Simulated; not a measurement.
# Yb3PbO (database structure): how the settings move a single-point run

Question: which choices in the input matter for Yb3PbO (database structure)?

Computed with an electronic-structure code (reference: DFT r2SCAN, plane waves, PAW, scalar-relativistic, no spin polarisation, unless a step's input says otherwise).

### 1 The structure to begin with

Symmetry: Pm-3m, No. 221, cubic system. Conventional cell: a = 4.879 Å, b = 4.879 Å, c = 4.879 Å, α = 90.00°, β = 90.00°, γ = 90.00°. Pb (site symmetry m-3m) is surrounded by 12 Yb at 3.45 Å. O (site symmetry m-3m) has 6 Yb at 2.44 Å as nearest neighbours. Around Yb (site symmetry 4/mmm) lie 2 O at 2.44 Å.

As a file:

```cif
data_structure
_symmetry_space_group_name_H-M 'Pm-3m'
_symmetry_Int_Tables_number 221
_cell_length_a 4.8792
_cell_length_b 4.8792
_cell_length_c 4.8792
_cell_angle_alpha 90.000
_cell_angle_beta 90.000
_cell_angle_gamma 90.000
_cell_volume 116.15
loop_
_atom_site_label
_atom_site_type_symbol
_atom_site_symmetry_multiplicity
_atom_site_Wyckoff_symbol
_atom_site_fract_x
_atom_site_fract_y
_atom_site_fract_z
_atom_site_occupancy
Pb1 Pb 1 a 0.00000 0.00000 0.00000 1
O1 O 1 b 0.50000 0.50000 0.50000 1
Yb1 Yb 3 c 0.00000 0.50000 0.50000 1
```

### 2 Baseline

Input file input.yaml:

```yaml
crystal:
  lattice:
    - [4.879155, 0.0, 0.0]
    - [0.0, 4.879155, 0.0]
    - [0.0, 0.0, 4.879155]
  atoms:
    - { symbol: Pb, position: [0.0, 0.0, 0.0] }
    - { symbol: O, position: [0.5, 0.5, 0.5] }
    - { symbol: Yb, position: [0.0, 0.5, 0.5] }
    - { symbol: Yb, position: [0.5, 0.0, 0.5] }
    - { symbol: Yb, position: [0.5, 0.5, 0.0] }
  symmetry: { tolerance: 0.0003 }
kpoints:
  mp_grid: { grid: [4, 4, 4], shift: [0, 0, 0] }
magnetization:
  spin_polarized: false
scf:
  occupations: { method: fermi_dirac }
hamiltonian:
  pseudopotentials: { kind: paw }
  xc: r2scan
basis:
  ecutwfc: 500
output:
  forces: true
  stress: true
  eigenvalues: true
```

Started as:

```console
$ dft run input.yaml --threads 1 --pin off --max-ram 2560MiB --backend cpu --events-out ev --progress --plain --runs-dir out
```

Standard output, shortened:

```text
Warning: RAYON_NUM_THREADS=1 ignored (pool sized by the plan → 1); use --threads N
[...]
Pseudopotentials: kind: paw
Pseudopotential: Pb, paw, valence charge 14, recommended cutoff 500 eV (meta_gga), Pb.paw
Pseudopotential: O, paw, valence charge 6, recommended cutoff 500 eV (meta_gga), O.paw
Pseudopotential: Yb, paw, valence charge 24, recommended cutoff 500 eV (meta_gga), Yb.paw
Functional definition: r2SCAN
[...]
Crystal: 5 atoms, lattice volume = 116.154 Å³
Basis set: ecut = 500 eV, 2945 PW (Γ), exchange–correlation on 144×144×144 points (64 copies of the dense FFT grid, shifted against one another)
Bands: 56, of which v1, the nominal top of the filled ones, is band 46 counted from 1 (45 counted from 0)
Symmetry: 48 space group operations
Space group: Pm-3m (ITA 221), of the structure as read, at distance tolerance 1.5e-3 Å
k-points: 10 of 64
[...]
SCF iter   1: F=—  HF=-53912.919126 eV  |F-HF|=—  |Δ(HF+E_count)|=         —  Δρ=3.27e-2  dr2=9.97e-1  dr2_τ=6.21e-2  ethr=1.77e-3  ⟨swp⟩=6.1  Hψ=2333  notcnv=0
[...]
SCF iter  11: F=-53912.834352 eV  HF=-53912.834352 eV  |F-HF|=2.75e-8  |Δ(HF+E_count)|=   2.46e-7  Δρ=1.03e-5  dr2=9.58e-8  dr2_τ=5.95e-9  ethr=1.09e-10  ⟨swp⟩=9.4  Hψ=3367  notcnv=0
[...]
SCF converged after 11 iterations
Free energy (F): -53912.834352 eV
[...]
E sigma→0 (E₀):  -53912.765975 eV
Entropy (-TS):   -0.136754 eV (-27.351 meV/atom)
Fermi energy:    14.084961 eV
[...]
--- Forces (eV/Å), atoms counted from 1 ---
  atom   1  Pb    -0.00000000    -0.00000000    -0.00000000
  atom   2  O      0.00000000     0.00000000     0.00000000
  atom   3  Yb     0.00000000     0.00000000     0.00000000
  atom   4  Yb    -0.00000000    -0.00000000    -0.00000000
  atom   5  Yb     0.00000000    -0.00000000     0.00000000
[...]
--- Stress (GPa, compression-positive) ---
       -3.377844       0.000000       0.000000
       -0.000000      -3.377844       0.000000
        0.000000       0.000000      -3.377844
  P = ⅓ Tr σ = -3.3778 GPa (-33.778 kbar)
--- Band table (eV; the first three rows and the last of 10) ---
[...]
```

Run time: 13 s. Hardware: 1 thread of Arm Neoverse V2, shared host; peak memory 0.61 GiB.

### 3 Variant: spin_polarized true, eigensolver.kind davidson

input.yaml, as its differences from that of step 2:

```diff
@@ -15,5 +15,6 @@
 magnetization:
-  spin_polarized: false
+  spin_polarized: true
 scf:
   occupations: { method: fermi_dirac }
+  eigensolver: { kind: davidson }
 hamiltonian:
@@ -27 +28,5 @@
   eigenvalues: true
+  write_density: true
+  write_potential: true
+  elf: true
+  volumetric_format: npy
```

Started as:

```console
$ dft run input.yaml --threads 1 --pin off --max-ram 2560MiB --backend cpu --events-out ev --progress --plain --runs-dir out
```

Standard output, shortened:

```text
Warning: RAYON_NUM_THREADS=1 ignored (pool sized by the plan → 1); use --threads N
[...]
[... 5 set-up lines as earlier in the session ...]
[...]
Crystal: 5 atoms, lattice volume = 116.154 Å³
Basis set: ecut = 500 eV, 2945 PW (Γ), exchange–correlation on 144×144×144 points (64 copies of the dense FFT grid, shifted against one another)
Bands: 56, of which v1, the nominal top of the filled ones, is band 46 counted from 1 (45 counted from 0)
[... 2 set-up lines as earlier in the session ...]
k-points: 10 of 64
[...]
Magnetization: 0.0000 μB (46.0000 up, 46.0000 down)
Absolute magnetization: 0.0000 μB (∫|ρ↑−ρ↓|)
Spin contamination: 0.0000 ħ² per cell (⟨S²⟩ above its minimum at these occupations)
Per-site moments (μB) at R_I (Å): [(0.0, 1.423159479621103), (0.0, 1.00632571875), (0.0, 1.00632571875), (0.0, 1.00632571875), (0.0, 1.00632571875)]
Free energy (F): -53912.834352 eV
[...]
E sigma→0 (E₀):  -53912.765975 eV
Entropy (-TS):   -0.136755 eV (-27.351 meV/atom)
Fermi energy:    14.084892 eV
[...]
--- Forces (eV/Å), atoms counted from 1 ---
  atom   1  Pb    -0.00000000     0.00000000     0.00000000
  atom   2  O      0.00000000    -0.00000000    -0.00000000
  atom   3  Yb     0.00000000     0.00000000     0.00000000
  atom   4  Yb    -0.00000000    -0.00000000     0.00000000
  atom   5  Yb     0.00000000     0.00000000    -0.00000000
[...]
--- Stress (GPa, compression-positive) ---
       -3.377353      -0.000000      -0.000000
       -0.000000      -3.377353       0.000000
        0.000000       0.000000      -3.377353
  P = ⅓ Tr σ = -3.3774 GPa (-33.774 kbar)
--- Band table (eV; the first three rows and the last of 20) ---
[...]
```

Run time: 38 s. Hardware: 1 thread of Arm Neoverse V2, shared host; peak memory 0.71 GiB.

With the changed spin polarisation and solver the energy stays within 0.5 meV/atom: no moment was seeded, so none could form, and both runs end non-magnetic.

### 4 Variant: occupations.method gaussian, occupations.width 0.001, xc pbe

input.yaml, as its differences from that of step 2:

```diff
@@ -17,6 +17,6 @@
 scf:
-  occupations: { method: fermi_dirac }
+  occupations: { method: gaussian, width: 0.001 }
 hamiltonian:
   pseudopotentials: { kind: paw }
-  xc: r2scan
+  xc: pbe
 basis:
@@ -27 +27,5 @@
   eigenvalues: true
+  write_density: true
+  write_potential: true
+  elf: true
+  volumetric_format: npy
```

Started as:

```console
$ dft run input.yaml --threads 1 --pin off --max-ram 2560MiB --backend cpu --events-out ev --progress --plain --runs-dir out
```

Standard output, shortened:

```text
Warning: RAYON_NUM_THREADS=1 ignored (pool sized by the plan → 1); use --threads N
[...]
[... 1 set-up line as earlier in the session ...]
Pseudopotential: Pb, paw, valence charge 14, recommended cutoff 420 eV (normal), Pb.paw
Pseudopotential: O, paw, valence charge 6, recommended cutoff 420 eV (normal), O.paw
Pseudopotential: Yb, paw, valence charge 24, recommended cutoff 420 eV (normal), Yb.paw
Functional definition: PBE
[...]
Crystal: 5 atoms, lattice volume = 116.154 Å³
Basis set: ecut = 500 eV, 2945 PW (Γ), exchange–correlation on 72×72×72 points (8 copies of the dense FFT grid, shifted against one another)
Bands: 56, of which v1, the nominal top of the filled ones, is band 46 counted from 1 (45 counted from 0)
[... 2 set-up lines as earlier in the session ...]
k-points: 10 of 64
[...]
SCF iter   1: F=—  HF=-53863.677224 eV  |F-HF|=—  |Δ(HF+E_count)|=         —  Δρ=7.92e-3  dr2=5.75e-2  ethr=1.77e-3  ⟨swp⟩=6.1  Hψ=2310  notcnv=0
[...]
SCF iter   8: F=-53863.654199 eV  HF=-53863.654199 eV  |F-HF|=1.18e-8  |Δ(HF+E_count)|=   2.57e-8  Δρ=3.35e-6  dr2=1.60e-8  ethr=1.09e-10  ⟨swp⟩=15.1  Hψ=4583  notcnv=0
[...]
SCF converged after 8 iterations
Free energy (F): -53863.654199 eV
[...]
E sigma→0 (E₀):  -53863.654182 eV
Entropy (-TS):   -0.000033 eV (-0.007 meV/atom)
Fermi energy:    13.905841 eV
[...]
--- Forces (eV/Å), atoms counted from 1 ---
  atom   1  Pb    -0.00000000    -0.00000000    -0.00000000
  atom   2  O      0.00000000    -0.00000000     0.00000000
  atom   3  Yb     0.00000000    -0.00000000     0.00000000
  atom   4  Yb     0.00000000    -0.00000000     0.00000000
  atom   5  Yb     0.00000000     0.00000000     0.00000000
[...]
--- Stress (GPa, compression-positive) ---
       -1.429080      -0.000000       0.000000
       -0.000000      -1.429080       0.000000
        0.000000       0.000000      -1.429080
  P = ⅓ Tr σ = -1.4291 GPa (-14.291 kbar)
--- Band table (eV; the first three rows and the last of 10) ---
[...]
```

Run time: 7.1 s. Hardware: 1 thread of Arm Neoverse V2, shared host; peak memory 0.42 GiB.

After a change of functional the difference of the totals has no physical meaning; the pressure goes from -3.4 to -1.4 GPa. The smearing changed too.

### 5 Changing settings: lower_state_search off, dispersion d3bjatm

input.yaml, as its differences from that of step 2:

```diff
@@ -18,2 +18,3 @@
   occupations: { method: fermi_dirac }
+  lower_state_search: "off"
 hamiltonian:
@@ -21,2 +22,3 @@
   xc: r2scan
+  dispersion: d3bjatm
 basis:
```

Started as:

```console
$ dft run input.yaml --threads 1 --pin off --max-ram 2560MiB --backend cpu --events-out ev --progress --plain --runs-dir out
```

Standard output, shortened:

```text
Warning: RAYON_NUM_THREADS=1 ignored (pool sized by the plan → 1); use --threads N
[...]
[... 5 set-up lines as earlier in the session ...]
[...]
Crystal: 5 atoms, lattice volume = 116.154 Å³
Basis set: ecut = 500 eV, 2945 PW (Γ), exchange–correlation on 144×144×144 points (64 copies of the dense FFT grid, shifted against one another)
Bands: 56, of which v1, the nominal top of the filled ones, is band 46 counted from 1 (45 counted from 0)
[... 2 set-up lines as earlier in the session ...]
k-points: 10 of 64
[...]
SCF iter  11: F=-53913.547857 eV  HF=-53913.547857 eV  |F-HF|=2.75e-8  |Δ(HF+E_count)|=   2.46e-7  Δρ=1.03e-5  dr2=9.58e-8  dr2_τ=5.95e-9  ethr=1.09e-10  ⟨swp⟩=9.4  Hψ=3367  notcnv=0
[...]
SCF converged after 11 iterations
Free energy (F): -53913.547857 eV
[...]
E sigma→0 (E₀):  -53913.479480 eV
Entropy (-TS):   -0.136754 eV (-27.351 meV/atom)
Fermi energy:    14.084961 eV
[...]
--- Forces (eV/Å), atoms counted from 1 ---
  atom   1  Pb    -0.00000000     0.00000000     0.00000000
  atom   2  O      0.00000000    -0.00000000     0.00000000
  atom   3  Yb     0.00000000     0.00000000     0.00000000
  atom   4  Yb    -0.00000000    -0.00000000    -0.00000000
  atom   5  Yb     0.00000000     0.00000000     0.00000000
[...]
--- Stress (GPa, compression-positive) ---
       -4.193120       0.000000       0.000000
       -0.000000      -4.193120       0.000000
        0.000000       0.000000      -4.193120
  P = ⅓ Tr σ = -4.1931 GPa (-41.931 kbar)
--- Band table (eV; the first three rows and the last of 10) ---
[...]
```

It took 14 s on 1 thread of Arm Neoverse V2, shared host; peak memory 0.61 GiB.

The energy moves by -142.7 meV/atom, nearly all of it the dispersion term itself (-142.7 meV/atom); that offset belongs to the model and is no gain or loss of stability; the pressure goes from -3.4 to -4.2 GPa.

### 6 Changing settings: xc_grid 2

input.yaml, as its differences from that of step 2:

```diff
@@ -23,2 +23,3 @@
   ecutwfc: 500
+  xc_grid: 2
 output:
@@ -27 +28,5 @@
   eigenvalues: true
+  write_density: true
+  write_potential: true
+  elf: true
+  volumetric_format: npy
```

Started as:

```console
$ dft run input.yaml --threads 1 --pin off --max-ram 2560MiB --backend cpu --events-out ev --progress --plain --runs-dir out
```

Standard output, shortened:

```text
Warning: RAYON_NUM_THREADS=1 ignored (pool sized by the plan → 1); use --threads N
[...]
[... 5 set-up lines as earlier in the session ...]
[...]
Crystal: 5 atoms, lattice volume = 116.154 Å³
Basis set: ecut = 500 eV, 2945 PW (Γ), exchange–correlation on 72×72×72 points (8 copies of the dense FFT grid, shifted against one another)
Bands: 56, of which v1, the nominal top of the filled ones, is band 46 counted from 1 (45 counted from 0)
[... 2 set-up lines as earlier in the session ...]
k-points: 10 of 64
[...]
SCF iter   1: F=—  HF=-53912.918684 eV  |F-HF|=—  |Δ(HF+E_count)|=         —  Δρ=3.27e-2  dr2=9.97e-1  dr2_τ=6.21e-2  ethr=1.77e-3  ⟨swp⟩=6.1  Hψ=2333  notcnv=0
[...]
SCF iter  11: F=-53912.833965 eV  HF=-53912.833965 eV  |F-HF|=2.94e-8  |Δ(HF+E_count)|=   2.42e-7  Δρ=1.02e-5  dr2=9.41e-8  dr2_τ=5.92e-9  ethr=1.09e-10  ⟨swp⟩=13.2  Hψ=5240  notcnv=0
[...]
SCF converged after 11 iterations
Free energy (F): -53912.833965 eV
[...]
E sigma→0 (E₀):  -53912.765597 eV
Entropy (-TS):   -0.136736 eV (-27.347 meV/atom)
Fermi energy:    14.084966 eV
[...]
--- Forces (eV/Å), atoms counted from 1 ---
  atom   1  Pb    -0.00000000     0.00000000    -0.00000000
  atom   2  O      0.00000000     0.00000000    -0.00000000
  atom   3  Yb     0.00000000    -0.00000000    -0.00000000
  atom   4  Yb     0.00000000    -0.00000000     0.00000000
  atom   5  Yb     0.00000000    -0.00000000     0.00000000
[...]
--- Stress (GPa, compression-positive) ---
       -3.381295       0.000000       0.000000
       -0.000000      -3.381295       0.000000
        0.000000       0.000000      -3.381295
  P = ⅓ Tr σ = -3.3813 GPa (-33.813 kbar)
--- Band table (eV; the first three rows and the last of 10) ---
[...]
```

It took 14 s on 1 thread of Arm Neoverse V2, shared host; peak memory 0.45 GiB.

Changing the numerical grids leaves the energy as it was (+0.1 meV/atom).

### 7 Side by side

| run | ending | energy change | pressure (GPa) | gap (eV) | force (eV/Å) | cycles | time |
| --- | --- | --- | --- | --- | --- | --- | --- |
| reference | converged | 0 | -3.4 | 0.00 | 0.00 | 11 | 13 s |
| 1: spin_polarized true, eigensolver.kind davidson | converged | 0.0 meV/atom | -3.4 | 0.00 | 0.00 | 24 | 38 s |
| 2: occupations.method gaussian, occupations.width 0.001, xc pbe | converged | not comparable | -1.4 | 0.00 | 0.00 | 8 | 7.1 s |
| 3: lower_state_search off, dispersion d3bjatm | converged | -142.7 meV/atom (offset of the dispersion model) | -4.2 | 0.00 | 0.00 | 11 | 14 s |
| 4: xc_grid 2 | converged | +0.1 meV/atom | -3.4 | 0.00 | 0.00 | 11 | 14 s |

Times don't compare one to one where runs were asked for different outputs or read a saved state (see the inputs); cycles may leave out searches for a lower state.

Residual by cycle in the longest SCF loop of each run; runs are numbered as in the table. The quantity is the density residual dr2, in eV.

| cycle | reference | run 1 | run 2 | run 3 | run 4 |
| --- | --- | --- | --- | --- | --- |
| 1 | 0.997 | 5.88 | 0.0575 | 0.997 | 0.997 |
| 3 | 0.394 | 10.1 | 0.00104 | 0.394 | 0.394 |
| 5 | 0.0111 | 55.5 | 9.4e-6 | 0.0111 | 0.0111 |
| 7 | 0.00519 | 9.38 | 1.5e-7 | 0.00519 | 0.00519 |
| 9 | 5.0e-6 | 0.182 | - | 5.0e-6 | 5.0e-6 |
| 11 | 9.6e-8 | 0.0562 | - | 9.6e-8 | 9.4e-8 |
| 14 | - | 0.00189 | - | - | - |
| 16 | - | 9.3e-4 | - | - | - |
| 18 | - | 1.1e-4 | - | - | - |
| 20 | - | 2.9e-6 | - | - | - |
| 22 | - | 1.3e-7 | - | - | - |
| 24 | - | 4.2e-9 | - | - | - |

**Reading.** Of the converged runs whose energies compare with the reference's, «xc_grid 2» moves the energy most (+0.1 meV/atom). The pressure spans -4.2 to -1.4 GPa over the reference and the converged variants.

The reference is no final answer either: it has no spin polarisation, so a magnetic state may lie lower; its f shells have neither a U nor exact exchange and are poorly placed; its mesh is coarse for a cell with so small a gap or none.
